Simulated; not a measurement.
Input and command of a calculation (plane waves; scalar-relativistic PAW potentials unless the input names others):

```yaml
crystal:
  lattice:
    - [4.013369413, 0.0, 4.822e-07]
    - [-2.0066847065, 3.4756798664, 0.0]
    - [2.0066850531, 1.1585601556, 2.9846766051]
  atoms:
    - { symbol: S, position: [0.0097609867, 0.5048804933, 0.4853587519] }
    - { symbol: Zn, position: [0.4902390133, 0.2451195067, 0.2646412481] }
basis:
  ecutwfc: 420
kpoints:
  mp_grid: { grid: [9, 9, 12] }
hamiltonian:
  xc: pbesol
  hubbard: { sites: [{ species: Zn, l: p, u_eff: 20.0 }] }
scf:
  occupations: { method: gaussian, width: 0.1 }
  max_iter: 50
output:
  forces: true
  eigenvalues: true
  stress: true
```

```bash
dft run input.yaml --threads 2 --pin off --max-ram 5120MiB --backend cpu --events-out ev --progress --plain --runs-dir out
```

Abridged log:
```
Warning: the atoms were moved onto the symmetric positions of the space group found under crystal.symmetry.tolerance 1.0e-5 (fractional; ...
Warning: crystal.symmetry: narrowed to the stabiliser of the k-point mesh — unitary ops 6 → 2; excluded 4 operations that carry a point of the 9×9×12 mesh (shift [0, 0, 0]) off the mesh (the run samples exactly the mesh kpoints.mp_grid names, as under crystal.symmetry.detect: false, and its converged state has the mesh's symmetry, not the crystal's; ε∞, the Born charges and the force constants of a linear response (`dielectric:` by the response, `phonons.method: dfpt`) are averaged over those of the crystal's operations that the state keeps within a tolerance, where `mesh_tensors`, `unaveraged ...
Basis set: ecut = 420 eV, 837 PW (Γ), exchange–correlation on 54×54×54 points (8 copies of the dense FFT grid, shifted against one another)
Bands: 13, of which v1, the nominal top of the filled ones, is band 9 counted from 1 (8 counted from 0)
Symmetry: 2 space group operations
k-points: 275 of 972 (time reversal used)
SCF iter   1: F=—  HF=-4160.389960 eV  |F-HF|=—  |Δ(HF+E_count)|=         —  Δρ=6.54e-2  dr2=2.37e0  ethr=3.10e-3  ⟨swp⟩=4.2  Hψ=20014  notcnv=0
SCF iter   2: F=—  HF=-4159.763461 eV  |F-HF|=—  |Δ(HF+E_count)|=   6.26e-1  Δρ=1.40e-2  dr2=6.07e-2  ethr=3.10e-3  ⟨swp⟩=3.0  Hψ=10463  notcnv=0
SCF iter   3: F=—  HF=-4159.894537 eV  |F-HF|=—  |Δ(HF+E_count)|=   1.31e-1  Δρ=5.95e-3  dr2=9.95e-3  ethr=3.37e-4  ⟨swp⟩=3.0  Hψ=9270  notcnv=0
SCF iter   4: F=—  HF=-4159.945204 eV  |F-HF|=—  |Δ(HF+E_count)|=   5.07e-2  Δρ=3.58e-3  dr2=3.04e-3  ethr=5.53e-5  ⟨swp⟩=2.2  Hψ=7284  notcnv=0
SCF iter   5: F=—  HF=-4159.944203 eV  |F-HF|=—  |Δ(HF+E_count)|=   1.00e-3  Δρ=1.35e-3  dr2=6.22e-4  ethr=1.69e-5  ⟨swp⟩=2.0  Hψ=8633  notcnv=0
SCF iter   6: F=—  HF=-4159.943897 eV  |F-HF|=—  |Δ(HF+E_count)|=   3.06e-4  Δρ=3.80e-4  dr2=5.08e-5  ethr=3.46e-6  ⟨swp⟩=2.3  Hψ=5554  notcnv=0
SCF iter   7: F=—  HF=-4159.943873 eV  |F-HF|=—  |Δ(HF+E_count)|=   2.38e-5  Δρ=6.16e-5  dr2=1.18e-6  ethr=2.82e-7  ⟨swp⟩=2.0  Hψ=5777  notcnv=0
SCF iter   8: F=-4159.943872 eV  HF=-4159.943872 eV  |F-HF|=3.47e-8  |Δ(HF+E_count)|=   6.42e-7  Δρ=9.53e-6  dr2=1.95e-8  ethr=5.56e-10  ⟨swp⟩=5.3  Hψ=23552  notcnv=0
SCF 1 converged in 8 iterations: F = -4159.943872 eV  dr2 = 1.95e-8
SCF converged after 8 iterations
Free energy (F): -4159.943872 eV
Harris-Foulkes:  -4159.943872 eV  (|F-HF|=3.47e-8)
Internal energy: -4159.943872 eV  (E = F + TS)
E sigma→0 (E₀):  -4159.943872 eV
Fermi energy:    6.872260 eV
--- Forces (eV/Å), atoms counted from 1 ---
  atom   1  S     -0.00000597    -0.00000345    -0.19855925
  atom   2  Zn     0.00000133     0.00000077     0.19851507
--- Stress (GPa, compression-positive) ---
        9.583515       0.000014      -0.000044
        0.000014       9.583499      -0.000025
       -0.000044      -0.000025      16.082696
  P = ⅓ Tr σ = 11.7499 GPa (117.499 kbar)
Occupation matrices written to <dir>
```

Question: What is wrong with this input?

Answer: The fault is an enormous or negative U (hamiltonian.hubbard: not typed → {"sites": [{"species": "Zn", "l": "p", "u_eff": 20.0}]}, the first being the value of the sound run). Setting it back cures it. The run converged all the same, with an energy at zero smearing 3.7 eV/atom above the reference's (the Hamiltonian itself differs), pressure 11.75 GPa, largest force 0.199 eV/Å, gap on the mesh 0.98 eV, so convergence alone doesn't show that an input is right. A reference run on usual settings, whose relaxation ended at this geometry, converged, and the end of its own relaxation has pressure -5.23 GPa, largest force 0.000 eV/Å, gap on the mesh 1.44 eV (its cell was held, or driven to that pressure on purpose).

It took 5.4 s on 2 threads of Intel(R) Xeon(R) 6975P-C (Granite Rapids), with other jobs on the host, peak memory 0.56 GiB.